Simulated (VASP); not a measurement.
Wanted: the native input for a VASP 6.6.1 run.

```
Task                   : band structure
Functional             : TB-mBJ
Potentials or basis    : VASP PAW PBE potentials, release 64 (Si, N, O)
Cutoff                 : 520 eV
k mesh                 : 4 × 4 × 4
Occupations            : gaussian, width 0.02 eV
Spin                   : no spin polarisation
Further INCAR settings : ALGO = Normal; EDIFF = 1e-07
```

Crystal: Si2N2O.

```
Si N O
1.0
     4.46402   -2.75968    0.00000
     4.46402    2.75968    0.00000
     0.00000    0.00000    4.86697
Si N O
4 4 2
Direct
  0.02609 0.32746 0.27102
  0.97391 0.67254 0.77102
  0.32746 0.02609 0.77102
  0.67254 0.97391 0.27102
  0.09449 0.34251 0.61604
  0.90551 0.65749 0.11604
  0.34251 0.09449 0.11604
  0.65749 0.90551 0.61604
  0.78909 0.21091 0.21860
  0.21091 0.78909 0.71860
```

The cell comes from a database or a generator and needn't be the stable form of this composition.

These files were run (other wordings do the same):

POSCAR

```
Si2N2O
1.0
    4.4640200000     -2.7596800000      0.0000000000
    4.4640200000      2.7596800000      0.0000000000
    0.0000000000      0.0000000000      4.8669700000
Si N O
4 4 2
Direct
    0.0260900000      0.3274600000      0.2710200000
    0.9739100000      0.6725400000      0.7710200000
    0.3274600000      0.0260900000      0.7710200000
    0.6725400000      0.9739100000      0.2710200000
    0.0944900000      0.3425100000      0.6160400000
    0.9055100000      0.6574900000      0.1160400000
    0.3425100000      0.0944900000      0.1160400000
    0.6574900000      0.9055100000      0.6160400000
    0.7890900000      0.2109100000      0.2186000000
    0.2109100000      0.7890900000      0.7186000000
```

INCAR.step1

```
ALGO = Normal ; EDIFF = 1E-5
ENCUT = 520 ; GGA = PE
ISIF = 2 ; ISMEAR = 0
LASPH = T ; LCHARG = F
LREAL = F ; LWAVE = T
NELM = 60 ; PREC = Accurate
SIGMA = 0.02
```

INCAR.step2

```
ALGO = Normal ; EDIFF = 1E-7
ENCUT = 520 ; ISIF = 2
ISMEAR = 0 ; ISTART = 1
LASPH = T ; LCHARG = F
LREAL = F ; LWAVE = F
METAGGA = MBJ ; NELM = 60
PREC = Accurate ; SIGMA = 0.02
```

KPOINTS

```
k-points
0
Gamma
  4 4 4
```

KPOINTS_OPT

```
path GXSRAZGYX1A1TY,ZT
15
line-mode
reciprocal
 0.0000000000  0.0000000000  0.0000000000  G
 0.3455443912 -0.3455443912  0.0000000000  X

 0.3455443912 -0.3455443912  0.0000000000  X
 0.0000000000 -0.5000000000  0.0000000000  S

 0.0000000000 -0.5000000000  0.0000000000  S
 0.0000000000 -0.5000000000 -0.5000000000  R

 0.0000000000 -0.5000000000 -0.5000000000  R
 0.3455443912 -0.3455443912 -0.5000000000  A

 0.3455443912 -0.3455443912 -0.5000000000  A
 0.0000000000  0.0000000000 -0.5000000000  Z

 0.0000000000  0.0000000000 -0.5000000000  Z
 0.0000000000  0.0000000000  0.0000000000  G

 0.0000000000  0.0000000000  0.0000000000  G
-0.5000000000 -0.5000000000  0.0000000000  Y

-0.5000000000 -0.5000000000  0.0000000000  Y
-0.3455443912 -0.6544556088  0.0000000000  X1

-0.3455443912 -0.6544556088  0.0000000000  X1
-0.3455443912 -0.6544556088 -0.5000000000  A1

-0.3455443912 -0.6544556088 -0.5000000000  A1
-0.5000000000 -0.5000000000 -0.5000000000  T

-0.5000000000 -0.5000000000 -0.5000000000  T
-0.5000000000 -0.5000000000  0.0000000000  Y

 0.0000000000  0.0000000000 -0.5000000000  Z
-0.5000000000 -0.5000000000 -0.5000000000  T
```

Potentials or basis: VASP PAW PBE potentials, release 64 (Si, N, O).

Run with:

```sh
$ cat potpaw_PBE.64/Si/POTCAR potpaw_PBE.64/N/POTCAR potpaw_PBE.64/O/POTCAR > POTCAR
$ cp INCAR.step1 INCAR
$ mpirun -np 1 vasp_std > vasp.out
$ cp INCAR.step2 INCAR
$ mpirun -np 1 vasp_std > vasp.out
```

Results of the run:

The band gap on the k mesh is 6.78 eV, direct. The band gap along the path is 6.78 eV, direct.

Wall time 8.5 min on 1 thread of AMD EPYC 9R45 (Zen 5), with other jobs on the host, peak memory 0.25 GiB.
